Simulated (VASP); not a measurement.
# CsBr (Fm-3m) in VASP: notebook, part 2 of 2

VASP 6.6.1.

## 3. Single point, PBE

Input file INCAR:

```
SYSTEM = CsBr
PREC = Accurate
ENCUT = 450
EDIFF = 1E-6
ISMEAR = 0
SIGMA = 0.02
LREAL = .FALSE.
LASPH = .TRUE.
NELM = 80
ALGO = Normal
ISIF = 2
LWAVE = .FALSE.
LCHARG = .FALSE.
GGA = PE
NBANDS = 15
```

Input file KPOINTS:

```
Automatic mesh
0
G
  3 3 3
  0 0 0
```

Input file POSCAR:

```
CsBr
1.0
    0.0000000000      3.6610350593      3.6610350593
    3.6610350593      0.0000000000      3.6610350593
    3.6610350593      3.6610350593      0.0000000000
Cs Br
1 1
Direct
    0.0000000000      0.0000000000      0.0000000000
    0.5000000000      0.5000000000      0.5000000000
```

Potentials or basis: VASP PAW PBE potentials, release 64 (Cs_sv_GW, Br_GW).

Started as:

```
cat potpaw_PBE.64/Cs_sv_GW/POTCAR potpaw_PBE.64/Br_GW/POTCAR > POTCAR
mpirun -np 1 vasp_std > vasp.out
```

OUTCAR:

```text
SYSTEM = CsBr
   PREC = Accurate
   ENCUT = 450
   EDIFF = 1E-6
   ISMEAR = 0
   LREAL = .FALSE.
   LASPH = .TRUE.
   NELM = 80
   ISIF = 2
   GGA = PE

 ion  position               nearest neighbor table
   1  0.000  0.000  0.000-
   2  0.500  0.500  0.500-

  LATTYP: Found a face centered cubic cell.
 ALAT       =     7.3220701186

  Lattice vectors:

 A1 = (   0.0000000000,   3.6610350593,   3.6610350593)
 A2 = (   3.6610350593,   0.0000000000,   3.6610350593)
 A3 = (   3.6610350593,   3.6610350593,   0.0000000000)

Analysis of symmetry for initial positions (statically):
=====================================================================
 Subroutine PRICEL returns:
 Original cell was already a primitive cell.

 Routine SETGRP: Setting up the symmetry group for a
 face centered cubic supercell.

 Subroutine GETGRP returns: Found 48 space group operations
 (whereof 48 operations were pure point group operations)
 out of a pool of 48 trial point group operations.

The static configuration has the point symmetry O_h .

Analysis of symmetry for dynamics (positions and initial velocities):
=====================================================================
 Subroutine PRICEL returns:
 Original cell was already a primitive cell.

 Routine SETGRP: Setting up the symmetry group for a
 face centered cubic supercell.

 Subroutine GETGRP returns: Found 48 space group operations
 (whereof 48 operations were pure point group operations)
 out of a pool of 48 trial point group operations.

The dynamic configuration has the point symmetry O_h .

 Subroutine INISYM returns: Found 48 space group operations
 (whereof 48 operations are pure point group operations),
 and found     1 'primitive' translations

----------------------------------------------------------------------------------------

                                     Primitive cell

  volume of cell :      98.1390
[... 96 lines left out ...]
   IVDW    =     0    specifies the selected vdW correction
   LEPSILON=     F    determine dielectric tensor
   LRPA    =     F    only Hartree local field effects (RPA)
 non-spin polarized calculation
 Gauss-broadening in eV      SIGMA  =   0.02
  energy-cutoff  :      450.00
  volume of cell :       98.14
 maximum number of plane-waves:      2138
   NGX = 17   NGY = 17   NGZ = 17

 number of electron      15.9999998 magnetization

 Free energy of the ion-electron system (eV)
  ---------------------------------------------------
  ext. energy  EPLUGINS =         0.00000000
  ---------------------------------------------------
  free energy    TOTEN  =        -7.78177508 eV

  energy without entropy =       -7.78177508  energy(sigma->0) =       -7.78177508

 E-fermi :  -0.8569     XC(G=0):  -6.9912

 val. band max:       -0.9662098317   @ k =   0.0000   0.0000   0.0000
 cond. band min:       3.3676380746   @ k =   0.0000   0.0000   0.0000
 fundamental gap:      4.3338479063
 Fermi energy:        -0.8569084609

 k-point     1 :       0.0000    0.0000    0.0000
  band No.  band energies     occupation
      1     -20.3336      2.00000
      2     -12.9899      2.00000
      3      -7.0993      2.00000
      4      -7.0993      2.00000
      5      -7.0993      2.00000
      6      -0.9662      2.00000
      7      -0.9662      2.00000
      8      -0.9662      2.00000
      9       3.3676      0.00000
     10       5.5056      0.00000
     11       5.5056      0.00000
     12       5.5056      0.00000
     13       6.2688      0.00000
     14       6.2688      0.00000
[... 41 lines left out ...]
      2     -13.0043      2.00000
      3      -7.3025      2.00000
      4      -7.1764      2.00000
      5      -7.1491      2.00000
      6      -1.3908      2.00000
      7      -1.2146      2.00000
      8      -1.0743      2.00000
      9       5.2035      0.00000
     10       6.0478      0.00000
     11       6.5903      0.00000
     12       7.3940      0.00000
     13       7.5211      0.00000
     14       8.2837      0.00000
     15       9.6654      0.00000

------------------------ aborting loop because EDIFF is reached ----------------------------------------

  FORCE on cell =-STRESS in cart. coord.  units (eV):
  Direction    XX          YY          ZZ          XY          YZ          ZX
  --------------------------------------------------------------------------------------
  -------------------------------------------------------------------------------------
  Total        0.1795583      0.1795583      0.1795583      0.0000000      0.0000000     -0.0000000
  in kB        2.9313952      2.9313952      2.9313952      0.0000000      0.0000000     -0.0000000
  external PRESSURE =       2.9313952 kB  Pullay stress =       0.0000000 kB

 VOLUME and BASIS-vectors are now :
 -----------------------------------------------------------------------------
  energy-cutoff  :      450.00
  volume of cell :       98.14
      direct lattice vectors                 reciprocal lattice vectors
     0.000000000  3.661035059  3.661035059    -0.136573398  0.136573398  0.136573398
     3.661035059  0.000000000  3.661035059     0.136573398 -0.136573398  0.136573398
     3.661035059  3.661035059  0.000000000     0.136573398  0.136573398 -0.136573398

 POSITION                                       TOTAL-FORCE (eV/Angst)
 -----------------------------------------------------------------------------------
      0.00000      0.00000      0.00000         0.000000     -0.000000     -0.000000
      3.66104      3.66104      3.66104        -0.000000      0.000000      0.000000
 -----------------------------------------------------------------------------------
    total drift:                                0.000000      0.000000      0.000000

  FREE ENERGIE OF THE ION-ELECTRON SYSTEM (eV)
  ---------------------------------------------------
  free  energy   TOTEN  =        -7.7817750781 eV

  energy  without entropy=       -7.7817750781  energy(sigma->0) =       -7.78177508
```

OSZICAR:

```text
N       E                     dE             d eps       ncg     rms          rms(c)
DAV:   1     0.114712914387E+03    0.11471E+03   -0.49098E+03   120   0.739E+02
DAV:   2     0.443350871321E+01   -0.11028E+03   -0.10204E+03   195   0.186E+02
DAV:   3    -0.777826412453E+01   -0.12212E+02   -0.12115E+02   162   0.767E+01
DAV:   4    -0.824975398499E+01   -0.47149E+00   -0.47127E+00   155   0.158E+01
DAV:   5    -0.826872371227E+01   -0.18970E-01   -0.18968E-01   162   0.363E+00    0.315E+00
DAV:   6    -0.784206447314E+01    0.42666E+00   -0.43694E-01   148   0.336E+00    0.246E+00
DAV:   7    -0.777199184891E+01    0.70073E-01   -0.25449E-01   155   0.247E+00    0.158E+00
DAV:   8    -0.778224158712E+01   -0.10250E-01   -0.22683E-02   142   0.105E+00    0.214E-01
DAV:   9    -0.778134810282E+01    0.89348E-03   -0.29672E-03   148   0.266E-01    0.695E-02
DAV:  10    -0.778174700407E+01   -0.39890E-03   -0.51462E-04   134   0.147E-01    0.238E-02
DAV:  11    -0.778177194317E+01   -0.24939E-04   -0.23693E-05   148   0.351E-02    0.139E-02
DAV:  12    -0.778177491306E+01   -0.29699E-05   -0.88652E-06   134   0.175E-02    0.696E-03
DAV:  13    -0.778177507806E+01   -0.16500E-06   -0.21157E-07   116   0.430E-03
   1 F= -.77817751E+01 E0= -.77817751E+01  d E =-.134001E-15
```

Run time: 9.2 s. Hardware: 1 thread of Intel Xeon Platinum 8488C (Sapphire Rapids), shared host; peak memory 0.2 GiB.

What came out:

```yaml
Free_energy: -7.7818 eV
Pressure: 0.3 GPa
Band_gap_on_the_k_mesh: 4.33 eV, direct
```

Caveat: the k mesh is coarse (spacing up to 0.50 Å⁻¹), so the values aren't converged; spin-orbit coupling is left out, which moves the levels of the heavy elements.

## 4. Single point, PBE

Input file INCAR:

```
SYSTEM = CsBr
PREC = Accurate ; ENCUT = 350
EDIFF = 1E-6 ; ISMEAR = 0
SIGMA = 0.02 ; LREAL = .False.
LASPH = .True. ; NELM = 100
ALGO = Normal ; ISIF = 2
LWAVE = .False. ; LCHARG = .False.
GGA = PE ; NBANDS = 15
```

Input file KPOINTS:

```
regular mesh
0
Gamma
  3 3 3
  0 0 0
```

POSCAR is that of step 3.

Started as:

```
cat potpaw_PBE.64/Cs_sv_GW/POTCAR potpaw_PBE.64/Br_GW/POTCAR > POTCAR
mpirun -np 1 vasp_std > vasp.out
```

It took 4.6 s on 1 thread of AMD EPYC 9R45 (Zen 5), shared host; peak memory 0.15 GiB.

Results (log left out):

```yaml
Free_energy: -7.7808 eV
Pressure: 0.2 GPa
Band_gap_on_the_k_mesh: 4.33 eV, direct
```

Levels at points of the mesh, in eV from the valence-band top:
```tsv
k point	band 6	band 7	band 8	band 9	band 10	band 11
(0.00, 0.00, 0.00)	0.00	0.00	0.00	4.33	6.47	6.47
```

Caveat: the k mesh is coarse (spacing up to 0.50 Å⁻¹), so the values aren't converged; spin-orbit coupling is left out, which moves the levels of the heavy elements.

## 5. Single point, PBE

Input file INCAR:

```
SYSTEM = CsBr
ALGO = Fast
EDIFF = 1E-6
ENCUT = 500
GGA = PE
ISIF = 2
ISMEAR = 0
LASPH = .True.
LCHARG = .False.
LREAL = .False.
LWAVE = .False.
NELM = 100
PREC = Accurate
SIGMA = 0.02
```

Input file KPOINTS:

```
k-points
0
Gamma
  4 4 4
  0 0 0
```

POSCAR is that of step 4.

Started as:

```
cat potpaw_PBE.64/Cs_sv_GW/POTCAR potpaw_PBE.64/Br_GW/POTCAR > POTCAR
mpirun -np 1 vasp_std > vasp.out
```

Wall time 30 s (1 thread of Intel Xeon Platinum 8488C (Sapphire Rapids), shared host); peak memory 0.24 GiB.

Results (log left out):

- Free energy: -7.7833 eV
- Pressure: 0.3 GPa
- Band gap on the k mesh: 4.34 eV, direct

Levels at points of the mesh, in eV from the valence-band top:
| k point | band 4 | band 5 | band 6 | band 7 | band 8 | band 9 | band 10 | band 11 | band 12 |
| --- | --- | --- | --- | --- | --- | --- | --- | --- | --- |
| (0.00, 0.00, 0.00) | -6.13 | -6.13 | 0.00 | 0.00 | 0.00 | 4.34 | 6.47 | 6.47 | 6.47 |
| (0.50, 0.00, 0.00) | -6.14 | -6.14 | -0.69 | -0.34 | -0.34 | 6.72 | 6.89 | 8.16 | 8.16 |
| (0.50, 0.50, 0.00) | -6.24 | -6.24 | -0.12 | -0.03 | -0.03 | 5.10 | 6.66 | 8.14 | 8.57 |

Caveat: spin-orbit coupling is left out, which moves the levels of the heavy elements.

## 6. The runs side by side

```csv
k mesh,cutoff (eV),mesh quality,gap on the mesh (eV),pressure (GPa)
4 × 4 × 4,450,not flagged,4.34,0.3
3 × 3 × 3,450,coarse,4.33,0.3
3 × 3 × 3,350,coarse,4.33,0.2
4 × 4 × 4,500,not flagged,4.34,0.3
```

Alike in all rows: task single point; level PBE; potentials or basis VASP PAW PBE potentials, release 64 (Cs_sv_GW, Br_GW); no spin polarisation; cell as given; smearing gaussian 0.02 eV.

Caveats: some runs use coarse meshes; spin-orbit coupling is left out, which moves the levels of the heavy elements.

Total energies depend on the potentials used, so only differences within one code and one set of settings carry meaning.
